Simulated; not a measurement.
HgS, 2 atoms in the cell. Symmetry: F-43m, No. 216, cubic system. The conventional cell has a = 5.852 Å, b = 5.852 Å, c = 5.852 Å, α = 90.00°, β = 90.00°, γ = 90.00°. Hg (site symmetry -43m) has 4 S at 2.53 Å as nearest neighbours. S (site symmetry -43m) has 4 Hg at 2.53 Å as nearest neighbours. Measurements of this composition are mostly on another form, of space group No. 152.

- Program: an electronic-structure code
- Task: band structure
- Functional: r2SCANh
- Potentials or basis: built-in PAW
- Cutoff: 500 eV (not typed: the program's choice for these potentials)
- k mesh: 4 × 4 × 4
- Occupations: fermi-dirac, width 0.05 eV
- Spin: no spin polarisation
- Path: [["G", "X", "W", "K", "G", "L", "U", "W", "L", "K"], ["U", "X"]]
- Points for each segment of the path: 4

Potentials or basis: built-in PAW.

The run is started by

```console
$ dft run input.yaml --threads 2 --pin off --max-ram 5632MiB --backend cpu --events-out ev --progress --plain --runs-dir out
```

Hardware: 2 threads of Intel(R) Xeon(R) Processor @ 2.70GHz, on a shared host.

Question: Estimate the wall time of this run.

Answer: Run time: 2.2 min on 2 threads of Intel(R) Xeon(R) Processor @ 2.70GHz (shared host), peak memory 0.86 GiB. Counts: scf iterations 19, plane waves 1243, k points 8, bands 19.
